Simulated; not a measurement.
Runs of the program on Rh. Symmetry: Fm-3m, No. 225, cubic system. Conventional cell: a = 3.796 Å, b = 3.796 Å, c = 3.796 Å, α = 90.00°, β = 90.00°, γ = 90.00°. Rh (site symmetry m-3m) is surrounded by 12 Rh at 2.68 Å.

```tsv
task	level	cutoff (eV)	pressure (GPa)	V0 of scaled cells (Å³/atom)	B0 (GPa)
band structure	r2SCAN	278	(b)	-	-
band structure	LDA	278	(a)	-	-
equation of state	LDA	-	-	13.22	319
equation of state	r2SCAN	-	-	13.71	282
band structure	PBEsol	278	-3.7	-	-
```

Alike in all rows: potentials or basis all-electron LAPW, scalar-relativistic; no spin polarisation; cell as given; k mesh 12 × 12 × 12; smearing fermi-dirac 0.05 eV; basis error allowed 0.001 eV/atom.

**Question.** Estimate the missing entries.

**Answer.** (a) -9.9; (b) 0.9.

Runs at the PBE level aren't shown here.

Run times: 5 timed runs behind this needed 8.1 to 83 s of wall time each (median 11 s), on one thread of Arm Neoverse N1 or Arm Neoverse V1. The hosts were shared, so the times are rough. The program was a development build.
